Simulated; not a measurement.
**TePd, one cell by several methods**

```xyz
4
Lattice="4.1521 0.0000 0.0000 -2.0760 3.5958 0.0000 0.0000 0.0000 5.6719" Properties=species:S:1:pos:R:3 pbc="T T T"
Te    0.0000    2.3972    1.4180
Te    2.0760    1.1986    4.2539
Pd    0.0000    0.0000    0.0000
Pd    0.0000    0.0000    2.8359
```

Atom numbers follow the list: Te1, Te2, Pd3, Pd4.

The cell is COD entry 9008909, as deposited and not checked against the literature; nothing was relaxed.

Spin polarisation is left out, and whether a magnetic state lies lower isn't shown here.

No spin–orbit coupling, which matters for the heavy atoms here.

All numbers are computed: DFT, PBE, PAW with the program's default frozen-core files, scalar-relativistic; DFT, PBE, all-electron PAW with datasets made for the crystal, scalar-relativistic; DFT, PBE, all-electron LAPW, scalar-relativistic.

For PAW: a Γ-centred 11×11×7 k mesh, Fermi–Dirac smearing of 0.03 eV, cutoff 420 eV, no spin polarisation. The crystal-made all-electron datasets (AE datasets) take a cutoff of 260 eV at this cell. LAPW targets a basis error of 1 meV/atom. The runs share mesh, smearing and spin set-up. Plane-wave (PAW) pressures include the program's estimate of the Pulay term.

Stress and pressure are positive in compression.

No spin–orbit coupling: at heavy atoms the gradients can be off by tens of per cent for that reason.

In a metal, gradients converge slowly with the k mesh: the values move by tens of per cent from one mesh to another, at times in sign, so only the comparison on one mesh counts.

Levels count from the Fermi level.

```csv
quantity,PAW,AE datasets,LAPW
pressure (GPa),4.58,4.56,4.56
stress xx (GPa),4.78,4.75,4.76
stress zz (GPa),4.20,4.17,4.17
highest filled level at M (eV),-1.608,-1.607,-1.607
lowest empty level at M (eV),0.797,0.797,0.797
highest filled level at Γ (eV),-0.333,-0.333,-0.333
lowest empty level at Γ (eV),0.426,0.427,0.427
field gradient Vzz at Te1 (10²¹ V/m²),2.31,2.51,–
field gradient Vzz at Pd3 (10²¹ V/m²),-2.76,-2.73,–
```

PAW's pressure differs from the LAPW value by +0.02 GPa.

Time and hardware: 3 timed runs behind this (inputs of 4 atoms) needed 29 to 62 s of wall time each, on one thread (processor not recorded). Launch command: `dft run input.yaml --threads 1 --pin off --max-ram 3072MiB --backend cpu --events-out ev --progress --plain --runs-dir out`. The program was a development build.
